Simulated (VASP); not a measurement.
# LiC (Immm) in VASP: density of states with PBE

Aim: the density of states of LiC with PBE.

All numbers are computed with VASP 6.6.1; they aren't measurements. Logs are shortened: lines on timing, memory, paths and dates and some standing lists are left out, and cuts for length are marked.

### 1 Starting point

Symmetry: Immm, No. 71, orthorhombic system. Conventional cell: a = 3.629 Å, b = 4.830 Å, c = 5.370 Å, α = 90.00°, β = 90.00°, γ = 90.00°. Around Li (site symmetry mm2) lie 6 C at 2.20 to 2.38 Å. C (site symmetry m2m) is surrounded by 1 C at 1.26 Å.

### 2 Density of states, PBE

Contents of POSCAR:

```
LiC
1.0
   -1.8143113565      2.4151914532      2.6848474933
    1.8143113565     -2.4151914532      2.6848474933
    1.8143113565      2.4151914532     -2.6848474933
Li C
2 2
Direct
    0.7380414731      0.2380414731      0.5000000000
    0.2619585269      0.7619585269      0.5000000000
    0.1301989200      0.0000000000      0.1301989200
    0.8698010800      0.0000000000      0.8698010800
```

Contents of INCAR.step1:

```
ALGO = Normal ; EDIFF = 1E-6
ENCUT = 520 ; GGA = PE
ISIF = 2 ; ISMEAR = 0
LASPH = T ; LCHARG = T
LREAL = F ; LWAVE = F
NBANDS = 15 ; NELM = 100
PREC = Accurate ; SIGMA = 0.02
```

Contents of KPOINTS.step1:

```
k-points
0
Gamma
  8 8 8
```

Contents of INCAR.step2:

```
ALGO = Normal ; EDIFF = 1E-6
ENCUT = 520 ; GGA = PE
ICHARG = 11 ; ISIF = 2
ISMEAR = -5 ; LASPH = T
LCHARG = F ; LORBIT = 11
LREAL = F ; LWAVE = F
NBANDS = 15 ; NEDOS = 1001
NELM = 100 ; PREC = Accurate
SIGMA = 0.02
```

Contents of KPOINTS.step2:

```
k-points
0
Gamma
  12 12 12
```

Potentials or basis: VASP PAW PBE potentials, release 64 (Li_sv, C).

Started as:

```
$ cat potpaw_PBE.64/Li_sv/POTCAR potpaw_PBE.64/C/POTCAR > POTCAR
$ cp INCAR.step1 INCAR
$ cp KPOINTS.step1 KPOINTS
$ mpirun -np 1 vasp_std > vasp.out
$ cp INCAR.step2 INCAR
$ cp KPOINTS.step2 KPOINTS
$ mpirun -np 1 vasp_std > vasp.out
```

OUTCAR:

```text
EDIFF = 1E-6
   ENCUT = 520
   GGA = PE
   ICHARG = 11
   ISIF = 2
   ISMEAR = -5
   LASPH = T
   LORBIT = 11
   LREAL = F
   NELM = 100
   PREC = Accurate

 ion  position               nearest neighbor table
   1  0.738  0.238  0.500-   4 2.20   3 2.20   2 2.56
   2  0.262  0.762  0.500-   3 2.20   4 2.20   1 2.56
   3  0.130  0.000  0.130-   4 1.26   2 2.20   1 2.20
   4  0.870  0.000  0.870-   3 1.26   1 2.20   2 2.20

  LATTYP: Found a body centered orthorhombic cell.
 ALAT       =     3.6286227130
 B/A-ratio  =     1.3311890732
 C/A-ratio  =     1.4798162860

  Lattice vectors:

 A1 = (  -1.8143113565,   2.4151914532,   2.6848474933)
 A2 = (   1.8143113565,  -2.4151914532,   2.6848474933)
 A3 = (   1.8143113565,   2.4151914532,  -2.6848474933)

Analysis of symmetry for initial positions (statically):
=====================================================================
 Subroutine PRICEL returns:
 Original cell was already a primitive cell.

 Routine SETGRP: Setting up the symmetry group for a
 body centered orthorhombic supercell.

 Subroutine GETGRP returns: Found  8 space group operations
 (whereof  8 operations were pure point group operations)
 out of a pool of  8 trial point group operations.

The static configuration has the point symmetry D_2h.

Analysis of symmetry for dynamics (positions and initial velocities):
=====================================================================
 Subroutine PRICEL returns:
 Original cell was already a primitive cell.

 Routine SETGRP: Setting up the symmetry group for a
 body centered orthorhombic supercell.

 Subroutine GETGRP returns: Found  8 space group operations
 (whereof  8 operations were pure point group operations)
 out of a pool of  8 trial point group operations.

The dynamic configuration has the point symmetry D_2h.

 Subroutine INISYM returns: Found  8 space group operations
 (whereof  8 operations are pure point group operations),
 and found     1 'primitive' translations

----------------------------------------------------------------------------------------

                                     Primitive cell

  volume of cell :      47.0590

  direct lattice vectors                    reciprocal lattice vectors
    -1.814311356  2.415191453  2.684847493     0.000000000  0.207022925  0.186230317
     1.814311356 -2.415191453  2.684847493     0.275586656  0.000000000  0.186230317
     1.814311356  2.415191453 -2.684847493     0.275586656  0.207022925  0.000000000

  length of vectors
     4.041445474  4.041445474  4.041445474     0.278460451  0.332610487  0.344683183

  position of ions in fractional coordinates (direct lattice)
     0.738041473  0.238041473  0.500000000
     0.261958527  0.761958527  0.500000000
     0.130198920  0.000000000  0.130198920
     0.869801080  0.000000000  0.869801080

  ion indices of the primitive-cell ions
   primitive index   ion index
                 1           1
                 2           2
                 3           3
                 4           4

----------------------------------------------------------------------------------------

 KPOINTS: k-points

Automatic generation of k-mesh.
 Grid dimensions read from file:
 generate k-points for:   12   12   12

 Generating k-lattice:

  Cartesian coordinates                     Fractional coordinates (reciprocal lattice)
     0.000000000  0.017251910  0.015519193     0.083333333 -0.000000000  0.000000000
     0.022965555  0.000000000  0.015519193     0.000000000  0.083333333 -0.000000000
     0.022965555  0.017251910  0.000000000     0.000000000 -0.000000000  0.083333333

  Length of vectors
     0.023205038  0.027717541  0.028723599

  Shift w.r.t. Gamma in fractional coordinates (k-lattice)
     0.000000000  0.000000000  0.000000000

 TETIRR: Found   4343 inequivalent tetrahedra from    10368

 Subroutine IBZKPT returns following result:
 ===========================================

 Found    280 irreducible k-points:

 Following reciprocal coordinates:
            Coordinates               Weight
  0.000000  0.000000  0.000000      1.000000
  0.083333  0.000000 -0.000000      4.000000
  0.166667  0.000000 -0.000000      4.000000
  0.250000  0.000000  0.000000      4.000000
  0.333333  0.000000 -0.000000      4.000000
  0.416667  0.000000 -0.000000      4.000000
[... 16 lines left out ...]
  0.250000  0.166667 -0.000000      8.000000
  0.333333  0.166667 -0.000000      8.000000
 [... further k-points ...]
   k-points           NKPTS =    280   k-points in BZ     NKDIM =    280   number of bands    NBANDS=     15
   number of dos      NEDOS =   1001   number of ions     NIONS =      4
   total plane-waves  NPLWV =  27000
   dimension x,y,z NGX =    30 NGY =   30 NGZ =   30
   dimension x,y,z NGXF=    60 NGYF=   60 NGZF=   60
   ions per type =               2   2
   NGX,Y,Z   is equivalent  to a cutoff of  12.34, 12.34, 12.34 a.u.
   NGXF,Y,Z  is equivalent  to a cutoff of  24.68, 24.68, 24.68 a.u.
 SYSTEM =  unknown system
   PREC   = accura    normal or accurate (medium, high low for compatibility)
   ISTART =      0    job   : 0-new  1-cont  2-samecut
   ICHARG =     11    charge: 1-file 2-atom 10-const
   ISPIN  =      1    spin polarized calculation?
   LNONCOLLINEAR =      F non collinear calculations
   LSORBIT =      F    spin-orbit coupling
   LASPH  =      T    aspherical Exc in radial PAW
   ENCUT  =  520.0 eV  38.22 Ry    6.18 a.u.   7.51  7.51  7.51*2*pi/ulx,y,z
   NELM   =    100;   NELMIN=  2; NELMDL=  0     # of ELM steps
   EDIFF  = 0.1E-05   stopping-criterion for ELM
   LREAL  =      F    real-space projection
   EDIFFG = 0.1E-04   stopping-criterion for IOM
   NSW    =      0    number of steps for IOM
   IBRION =     -1    ionic relax: 0-MD 1-quasi-New 2-CG
   NFREE  =      0    steps in history (QN), initial steepest desc. (CG)
   ISIF   =      2    stress and relaxation
   ISYM   =      2    0-nonsym 1-usesym 2-fastsym
   POTIM  = 0.5000    time-step for ionic-motion
   TEBEG  =    0.0;   TEEND  =   0.0 temperature during run
   PSTRESS=    0.0 pullay stress
   NELECT =      14.0000    total number of electrons
   NUPDOWN=      -1.0000    fix difference up-down
   EMIN   =  10.00;   EMAX   =-10.00  energy-range for DOS
   EFERMI =   0.00;   METHOD = LEGACY
   ISMEAR =    -5;   SIGMA  =   0.02  broadening in eV -4-tet -1-fermi 0-gaus
   EFERMI_NEDOS =   21; number of points for ismear=-14 and -15
   IALGO  =     38    algorithm
   IMIX   =      4    mixing-type and parameters
     AMIX     =   0.40;   BMIX     =  1.00
     AMIX_MAG =   1.60;   BMIX_MAG =  1.00
  volume/ion in A,a.u.               =      11.76        79.39
  Fermi-wavevector in a.u.,A,eV,Ry     =   1.092873  2.065231 16.250420  1.194372
  Thomas-Fermi vector in A             =   2.229148
   LORBIT       =     11    0 simple, 1 ext, 2 COOP (PROOUT), +10 PAW based schemes
   GGA     = PE    functional components
   LHFCALC =     F    Hartree Fock is set to
   AEXX    =    0.0000 exact exchange contribution
   IVDW    =     0    specifies the selected vdW correction
   LEPSILON=     F    determine dielectric tensor
   LRPA    =     F    only Hartree local field effects (RPA)
 non-spin polarized calculation
 Fermi weights with tetrahedron method with Bloechl corrections
  energy-cutoff  :      520.00
  volume of cell :       47.06
 maximum number of plane-waves:      1284

 number of electron      13.9999999 magnetization

 Free energy of the ion-electron system (eV)
  ---------------------------------------------------
  ext. energy  EPLUGINS =         0.00000000
  ---------------------------------------------------
  free energy    TOTEN  =       -22.26647743 eV

  energy without entropy =      -22.26647743  energy(sigma->0) =      -22.26647743

 E-fermi :  -0.0891     XC(G=0):  -8.6674

 val. band max:       -0.1272171490   @ k =   0.2500   0.2500   0.2500
 cond. band min:       3.1808321578   @ k =   0.0000   0.0000   0.0000
 fundamental gap:      3.3080493068
 Fermi energy:        -0.0890808848

 k-point     1 :       0.0000    0.0000    0.0000
  band No.  band energies     occupation
      1     -43.3867      2.00000
      2     -43.3422      2.00000
      3     -12.3159      2.00000
      4      -2.3583      2.00000
      5      -1.9654      2.00000
      6      -0.4988      2.00000
      7      -0.3940      2.00000
      8       3.1808      0.00000
      9       6.3255      0.00000
     10       7.5850      0.00000
     11       9.6963      0.00000
     12      10.1688      0.00000
     13      12.3363      0.00000
     14      12.6390      0.00000
     15      14.1274      0.00000

 k-point     2 :       0.0833    0.0000   -0.0000
  band No.  band energies     occupation
      1     -43.3859      2.00000
      2     -43.3429      2.00000
      3     -12.3047      2.00000
      4      -2.6590      2.00000
      5      -1.7187      2.00000
      6      -0.5406      2.00000
      7      -0.4204      2.00000
      8       3.3469      0.00000
      9       6.3154      0.00000
     10       7.6401      0.00000
     11       9.5688      0.00000
     12      10.2037      0.00000
     13      12.3494      0.00000
     14      12.8559      0.00000
     15      13.6810      0.00000

 k-point     3 :       0.1667    0.0000   -0.0000
  band No.  band energies     occupation
      1     -43.3838      2.00000
      2     -43.3448      2.00000
      3     -12.2737      2.00000
      4      -3.1123      2.00000
      5      -1.4104      2.00000
      6      -0.6316      2.00000
      7      -0.4906      2.00000
      8       3.7787      0.00000
      9       6.2748      0.00000
     10       7.7985      0.00000
     11       9.2733      0.00000
     12      10.3748      0.00000
     13      12.0347      0.00000
     14      13.4059      0.00000
     15      13.4139      0.00000

 k-point     4 :       0.2500    0.0000    0.0000
  band No.  band energies     occupation
      1     -43.3805      2.00000
      2     -43.3479      2.00000
      3     -12.2303      2.00000
      4      -3.5482      2.00000
      5      -1.1811      2.00000
      6      -0.7018      2.00000
      7      -0.5825      2.00000
      8       4.3313      0.00000
      9       6.1964      0.00000
     10       8.0335      0.00000
     11       8.9528      0.00000
     12      10.7616      0.00000
     13      11.4131      0.00000
     14      13.5067      0.00000
     15      14.1113      0.00000
[... 307 lines left out ...]
 k-point    22 :       0.1667    0.1667    0.0000
  band No.  band energies     occupation
      1     -43.3780      2.00000
      2     -43.3498      2.00000
      3     -12.1757      2.00000
      4      -3.3023      2.00000
      5      -1.8243      2.00000
      6      -0.8262      2.00000
      7      -0.5760      2.00000
      8       4.2793      0.00000
      9       5.9652      0.00000
     10       8.5416      0.00000
     11       9.4202      0.00000
     12      10.3611      0.00000
     13      11.6706      0.00000
     14      13.8985      0.00000
     15      14.3791      0.00000

 k-point    23 :       0.2500    0.1667   -0.0000
  band No.  band energies     occupation
      1     -43.3741      2.00000
      2     -43.3534      2.00000
      3     -12.1361      2.00000
      4      -3.6732      2.00000
      5      -1.7046      2.00000
      6      -0.9048      2.00000
      7      -0.5422      2.00000
      8       4.6974      0.00000
      9       5.9169      0.00000
     10       8.9536      0.00000
     11       9.2404      0.00000
     12      10.4300      0.00000
     13      11.6665      0.00000
     14      13.4648      0.00000
     15      14.8272      0.00000

 k-point    24 :       0.3333    0.1667   -0.0000
  band No.  band energies     occupation
      1     -43.3706      2.00000
      2     -43.3567      2.00000
      3     -12.1058      2.00000
      4      -3.9314      2.00000
      5      -1.6108      2.00000
      6      -1.0172      2.00000
      7      -0.4470      2.00000
      8       4.9929      0.00000
      9       5.8556      0.00000
     10       8.9515      0.00000
     11       9.3334      0.00000
     12      10.6746      0.00000
     13      11.9382      0.00000
     14      12.5171      0.00000
     15      15.2193      0.00000

 [... further k-points ...]

------------------------ aborting loop because EDIFF is reached ----------------------------------------

  FORCE on cell =-STRESS in cart. coord.  units (eV):
  Direction    XX          YY          ZZ          XY          YZ          ZX
  --------------------------------------------------------------------------------------
  -------------------------------------------------------------------------------------
  Total       -0.0172015      0.1192350     -0.0186062      0.0000000      0.0000000      0.0000000
  in kB       -0.5856458      4.0594896     -0.6334684      0.0000000      0.0000000      0.0000000
  external PRESSURE =       0.9467918 kB  Pullay stress =       0.0000000 kB

 VOLUME and BASIS-vectors are now :
 -----------------------------------------------------------------------------
  energy-cutoff  :      520.00
  volume of cell :       47.06
      direct lattice vectors                 reciprocal lattice vectors
    -1.814311356  2.415191453  2.684847493     0.000000000  0.207022925  0.186230317
     1.814311356 -2.415191453  2.684847493     0.275586656  0.000000000  0.186230317
     1.814311356  2.415191453 -2.684847493     0.275586656  0.207022925  0.000000000

 POSITION                                       TOTAL-FORCE (eV/Angst)
 -----------------------------------------------------------------------------------
      0.00000      2.41519      1.27821        -0.000000      0.000000      0.001035
      1.81431      0.00000      1.40664         0.000000      0.000000     -0.001035
      0.00000      0.62891      0.00000         0.000000      0.115877     -0.000000
      0.00000      4.20147      0.00000        -0.000000     -0.115877     -0.000000
 -----------------------------------------------------------------------------------
    total drift:                               -0.000000     -0.000000      0.000000

  FREE ENERGIE OF THE ION-ELECTRON SYSTEM (eV)
  ---------------------------------------------------
  free  energy   TOTEN  =       -22.2664774343 eV

  energy  without entropy=      -22.2664774343  energy(sigma->0) =      -22.26647743

 total charge

# of ion       s       p       d       tot
------------------------------------------
    1        2.021   0.056   0.000   2.077
    2        2.021   0.056   0.000   2.077
    3        0.932   1.602   0.000   2.534
    4        0.932   1.602   0.000   2.534
--------------------------------------------------
tot          5.905   3.316   0.000   9.222
```

It took 73 s on 1 thread of Intel Xeon 6975P-C (Granite Rapids), shared host; peak memory 0.27 GiB.

Results:

* Valence electrons inside the program's atomic spheres: Li 2.08; C 2.53

States per cell in windows of 1 eV (zero at the valence-band top; states under -8 eV left out):
| from (eV) | total | C3_p | C4_p | C3_s | C4_s | Li1_p | Li2_p |
| --- | --- | --- | --- | --- | --- | --- | --- |
| -8.0 | 0.00 | 0.00 | 0.00 | 0.00 | 0.00 | 0.00 | 0.00 |
| -7.0 | 0.00 | 0.00 | 0.00 | 0.00 | 0.00 | 0.00 | 0.00 |
| -6.0 | 0.00 | 0.00 | 0.00 | 0.00 | 0.00 | 0.00 | 0.00 |
| -5.0 | 0.10 | 0.01 | 0.01 | 0.01 | 0.01 | 0.00 | 0.00 |
| -4.0 | 1.54 | 0.09 | 0.09 | 0.23 | 0.23 | 0.01 | 0.01 |
| -3.0 | 1.21 | 0.17 | 0.17 | 0.07 | 0.07 | 0.01 | 0.01 |
| -2.0 | 2.40 | 0.49 | 0.49 | 0.02 | 0.02 | 0.02 | 0.02 |
| -1.0 | 2.82 | 0.70 | 0.70 | 0.02 | 0.02 | 0.02 | 0.02 |
| 0.0 | 0.00 | 0.00 | 0.00 | 0.00 | 0.00 | 0.00 | 0.00 |
| 1.0 | 0.00 | 0.00 | 0.00 | 0.00 | 0.00 | 0.00 | 0.00 |
| 2.0 | 0.00 | 0.00 | 0.00 | 0.00 | 0.00 | 0.00 | 0.00 |
| 3.0 | 0.40 | 0.05 | 0.05 | 0.00 | 0.00 | 0.01 | 0.01 |
| 4.0 | 1.04 | 0.15 | 0.15 | 0.01 | 0.01 | 0.02 | 0.02 |
| 5.0 | 1.27 | 0.22 | 0.22 | 0.01 | 0.01 | 0.01 | 0.01 |
| 6.0 | 1.04 | 0.20 | 0.20 | 0.00 | 0.00 | 0.01 | 0.01 |
| 7.0 | 0.78 | 0.10 | 0.10 | 0.01 | 0.01 | 0.02 | 0.02 |

Caveat: the cutoff is under 1.25 times the usual one of these potentials, so pressure, stress and relaxed cells hold a basis-set (Pulay) error; the standard files for N, O and F lose accuracy on very short bonds.
